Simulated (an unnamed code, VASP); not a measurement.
SrTe in VASP and in the unnamed code

```
Sr Te
1.0
     4.21055    0.00000    0.00000
     0.00000    4.21055    0.00000
     0.00000    0.00000    4.08792
Sr Te
1 1
Direct
  0.00000 0.00000 0.00000
  0.50000 0.50000 0.50000
```

Change from the starting cell: strain +0.030 along x and y, +0.000 along z, atoms carried along.

Alike in both runs: task single point; functional PBEsol; k mesh 8 × 8 × 8; occupations gaussian, width 0.03 eV; no spin polarisation.

|  | VASP | unnamed code |
| --- | --- | --- |
| version | VASP 6.6.1 | unnamed code |
| potentials or method | VASP PAW PBE potentials, release 64 (Sr_sv, Te) | scalar-relativistic, plane waves, PAW |
| plane-wave cutoff (eV) | 520 | 420 |
| valence electrons in the cell | 16 | 26 |

The unnamed code gave:

* gap on the k mesh at the Fermi level (eV): 0.23
* least direct gap on the mesh (eV): 0.23
* pressure (GPa): -3.5
* largest component of the traceless stress (GPa): 1.70

Question: What did VASP give for the same quantities?

Answer: gap on the k mesh at the Fermi level (eV): 0.21; least direct gap on the mesh (eV): 0.21; pressure (GPa): -3.4; largest component of the traceless stress (GPa): 1.70.

With one functional, cell and mesh, what is left measures potentials, basis and numerics. The two sets of potentials don't hold the same shells in valence.

Caveats: the PAW data sets were made with another functional, which shifts forces and pressure a little (VASP); spin-orbit coupling is left out, which moves the levels of the heavy elements. A k mesh can miss the band edges.
